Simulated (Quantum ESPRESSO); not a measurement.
Write the native input for Quantum ESPRESSO 7.5 that does the following.

```
Task                : single point
Functional          : PBE
Potentials or basis : SG15 PBE 1.2
Cutoff              : 1020 eV
Density cutoff      : 4082 eV
k mesh              : 4 × 4 × 4
Occupations         : fermi-dirac, width 0.05 eV
Spin                : no spin polarisation
Mixing beta         : 0.5
Most SCF iterations : 120
SCF threshold       : 4e-10 Ry
```

CsI:

```
Cs I
1.0
     4.56670    0.00000    0.00000
     0.00000    4.56670    0.00000
     0.00000    0.00000    4.56670
Cs I
1 1
Direct
  0.00000 0.00000 0.00000
  0.50000 0.50000 0.50000
```

The input as run:

pw.in

```
&CONTROL
  calculation = 'scf'
  prefix = 'pwscf'
  outdir = './tmp'
  pseudo_dir = './pseudo'
  tprnfor = .true.
  tstress = .true.
  disk_io = 'nowf'
/
&SYSTEM
  ibrav = 0
  nat = 2
  ntyp = 2
  ecutwfc = 75
  nbnd = 20
  occupations = 'smearing'
  smearing = 'fd'
  degauss = 0.00367493
/
&ELECTRONS
  conv_thr = 4d-10
  electron_maxstep = 120
  mixing_beta = 0.5
/
ATOMIC_SPECIES
Cs   132.9055 Cs_ONCV_PBE-1.2.upf
I    126.9045 I_ONCV_PBE-1.2.upf
CELL_PARAMETERS angstrom
   4.5667000000    0.0000000000    0.0000000000
   0.0000000000    4.5667000000    0.0000000000
   0.0000000000    0.0000000000    4.5667000000
ATOMIC_POSITIONS crystal
Cs     0.0000000000    0.0000000000    0.0000000000
I      0.5000000000    0.5000000000    0.5000000000
K_POINTS automatic
4 4 4 0 0 0
```

Potentials or basis: SG15 PBE 1.2.

The run is started by

```sh
$ OMP_NUM_THREADS=1 pw.x -in pw.in > pw.out
```

Results of the run:

```json
{"Pressure": "0.8 GPa", "Band gap on the k mesh": "3.88 eV, indirect (least direct gap 3.96 eV)"}
```

Caveat: spin-orbit coupling is left out, which moves the levels of the heavy elements.

Wall time 20 s on 1 thread of Arm Neoverse V1 (shared host), peak memory 0.1 GiB.
